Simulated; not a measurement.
## Relaxing MoC

Computed with DFT PBE, scalar-relativistic, plane waves, PAW. Run with 420 eV cutoff, 18×18×14 k-mesh, Gaussian smearing of 0.10 eV, no spin polarisation.

What was changed in WC: W → Mo on all its sites, cell and atoms relaxed.

Command:

```bash
dft run input.yaml --threads 1 --pin off --max-ram 2560MiB --backend cpu --events-out ev --progress --plain --runs-dir out
```

Input:

```yaml
crystal:
  lattice:
    - [2.9157875759, 0.0, 0.0]
    - [-1.4578937879, 2.5251461128, 0.0]
    - [0.0, 0.0, 2.8253460084]
  atoms:
    - { symbol: Mo, position: [0.0, 0.0, 0.0] }
    - { symbol: C, position: [0.6666666667, 0.3333333333, 0.5] }
basis:
  ecutwfc: 420
kpoints:
  mp_grid: { grid: [18, 18, 14] }
hamiltonian:
  xc: pbe
scf:
  occupations: { method: gaussian, width: 0.1 }
output:
  forces: true
  stress: true
  eigenvalues: true
relax:
  adjacent_minimum: "off"
  f_tol: 0.01
  max_steps: 60
  cell: { stress_tol: 0.1 }
```

F is the free energy. Steps run on the plane waves of an earlier cell, but the last one, and at times one on the way, on a freshly chosen basis, so a repeated geometry can differ a little in energy.

Steps:

```json
{"step": "1", "F − F(1) (eV)": "0.0000", "largest force component (eV/Å)": "0.000", "V (Å³/atom)": "10.401", "P (GPa)": "-0.03"}
{"step": "2", "F − F(1) (eV)": "0.0000", "largest force component (eV/Å)": "0.000", "V (Å³/atom)": "10.404", "P (GPa)": "-0.05"}
{"step": "3", "F − F(1) (eV)": "0.0000", "largest force component (eV/Å)": "0.000", "V (Å³/atom)": "10.401", "P (GPa)": "0.00"}
{"step": "4", "F − F(1) (eV)": "0.0000", "largest force component (eV/Å)": "0.000", "V (Å³/atom)": "10.401", "P (GPa)": "0.00"}
```

Relaxed structure:

```
CELL_PARAMETERS angstrom
2.91647 0.00000 0.00000
-1.45823 2.52573 0.00000
0.00000 0.00000 2.82402
ATOMIC_POSITIONS crystal
Mo 0.00000 0.00000 0.00000
C 0.66667 0.33333 0.50000
```

It takes space group P-6m2 (No. 187, hexagonal). The conventional cell has a = 2.916 Å, b = 2.916 Å, c = 2.824 Å, α = 90.00°, β = 90.00°, γ = 120.00°. Around Mo (site symmetry -6m2) lie 6 C at 2.20 Å. C (site symmetry -6m2) is surrounded by 6 Mo at 2.20 Å.

The run converged. The run took 17 s on 1 thread of Intel(R) Xeon(R) 6975P-C (Granite Rapids), on a shared host, peak memory 0.43 GiB.